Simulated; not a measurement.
# Structures of NbC: which is lowest?

Plane-wave DFT with scalar-relativistic PAW potentials, cutoff 420 eV, Γ-centred meshes chosen by cell and gap, Gaussian smearing with energies taken to zero width. Every cell was relaxed (cell and atoms) in a run of its own, within the symmetry of its start. Functional: PBE.

Relaxed structures (starts from databases or built by putting these elements on another compound's sites):
A. Fm-3m, 2 atoms in the computed cell, a = 4.485 Å; sites (symmetry × multiplicity) Nb m-3m × 4, C m-3m × 4; start: database
B. P-6m2, 2 atoms in the computed cell, a = 3.056 Å, c = 2.878 Å; sites (symmetry × multiplicity) Nb -6m2 × 1, C -6m2 × 1; start: built
C. P6_3/mmc, 4 atoms in the computed cell, a = 3.119 Å, c = 5.344 Å; sites (symmetry × multiplicity) Nb -6m2 × 2, C -3m. × 2; start: built

Problem. Rank them by energy. Could pressure change the order?

Solution.
| structure | group | E − E(lowest) (meV/atom) | V (Å³/atom) | gap on mesh (eV) |
| --- | --- | --- | --- | --- |
| A | Fm-3m | 0.0 | 11.28 | 0.00 |
| C | P6_3/mmc | 101 | 11.26 | 0.00 |
| B | P-6m2 | 418 | 11.64 | 0.00 |

A is lowest, 101 meV/atom under C. The two lowest differ in volume by under 3 %, too little for a first-order estimate of what pressure does to that pair (other pairs aren't weighed here); with rigid cells even 3 % in favour of the higher one would need about 48 GPa. Other structures may lie lower than all of these, and vibrations aren't counted.

Cost: 3 timed runs behind this (PBE cell relaxation; inputs of 2 to 4 atoms) took 12 to 93 s of wall time each, on one thread of Arm Neoverse V1 or Arm Neoverse V2. Launch command: `dft run input.yaml --threads 1 --pin off --max-ram 2560MiB --backend cpu --events-out ev --progress --plain --runs-dir out`. The hosts were shared, and the program was a development build.
